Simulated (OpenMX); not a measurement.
# Ag: equation of state with PBE

Ag:

```
Ag
1.0
     0.00000    2.04275    2.04275
     2.04275    0.00000    2.04275
     2.04275    2.04275    0.00000
Ag
1
Direct
  0.00000 0.00000 0.00000
```

```yaml
Program: OpenMX 3.8.5
Task: equation of state
Functional: PBE
Potentials_or_basis: OpenMX 2013 PBE set, Ag7.0-s3p2d2f1, fixed grid of 28 × 28 × 28 points
k_mesh: 11 × 11 × 11
Occupations: fermi-dirac, width 0.05 eV
Spin: no spin polarisation
Mixing_scheme: rmm-diisk
SCF_threshold: 1e-08 Ha
Solver: band
Grid_points_held_for_all_volumes: 28 × 28 × 28
```

The equilibrium volume is 18.11 Å³/atom (rough: see the caveat) and the bulk modulus is 85 GPa (rough).

Energy against volume, from the lowest point:
| volume (Å³/atom) | energy (meV/atom) |
| --- | --- |
| 16.025 | 85.90 |
| 16.366 | 57.35 |
| 16.707 | 35.01 |
| 17.048 | 18.86 |
| 17.389 | 8.47 |
| 17.730 | 2.49 |
| 18.071 | 0.00 |

Caveat: the minimum lies near or beyond the end of the volumes run; volumes in these bases differ from converged ones by about 1 %, for some elements by several; the basis of atomic orbitals isn't converged, which shifts pressures, moduli and gaps.
